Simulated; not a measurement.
Run this with the program, Python API and show what comes out.

`tmvo4.py`:
```python
import dft as az


def main() -> None:
    crystal = (
        az.Lattice.from_parameters(7.0, 7.0, 6.2, alpha=90, beta=90, gamma=90)
        .space_group(141, hermann_mauguin='I41/amd', origin_choice=1)
        .atom('Tm', (0.0, 0.0, 0.0))
        .atom('V', (0.0, 0.0, 0.5))
        .atom('O', (0.0, 0.19, 0.35))
        .primitive()
        .moments(Tm=2, V=1.5)
    )

    setup = crystal.calculation()
    setup = setup.functional('PBE')
    setup = setup.basis(35 * az.Ry)
    setup = setup.kpoints(density=3.8)
    setup = setup.occupations('Marzari-Vanderbilt', width=0.1)
    setup = setup.spin('collinear')
    setup = setup.phonons('dfpt', mesh=2)
    print(setup.to_yaml())


if __name__ == '__main__':
    main()
```

```console
$ python tmvo4.py
crystal:
  lattice:
    a: 7.0
    b: 7.0
    c: 6.2
    alpha: 90.0
    beta: 90.0
    gamma: 90.0
  space_group: 141
  setting:
    hermann_mauguin: I41/amd
    origin_choice: 1
  atoms:
    - { symbol: Tm, position: [0.0, 0.0, 0.0] }
    - { symbol: V, position: [0.0, 0.0, 0.5] }
    - { symbol: O, position: [0.0, 0.19, 0.35] }
  reduce_to_primitive: true
basis:
  ecutwfc: 476.19925930478996
kpoints:
  mp_grid:
    kspacing: 0.2631578947368421
hamiltonian:
  xc: pbe
magnetization:
  spin_polarized: true
  per_species:
    Tm: 2.0
    V: 1.5
scf:
  occupations:
    method: cold
    width: 0.1
phonons:
  method: dfpt
  qmesh: [2, 2, 2]
```

The input is only written out: it wasn't run, and its settings aren't tested.

Timing: the run behind this (12 atoms in its input) took 0.3 s of wall time on one thread of Intel Xeon 6975P-C (Granite Rapids). The host was shared with other jobs. The program was a development build.
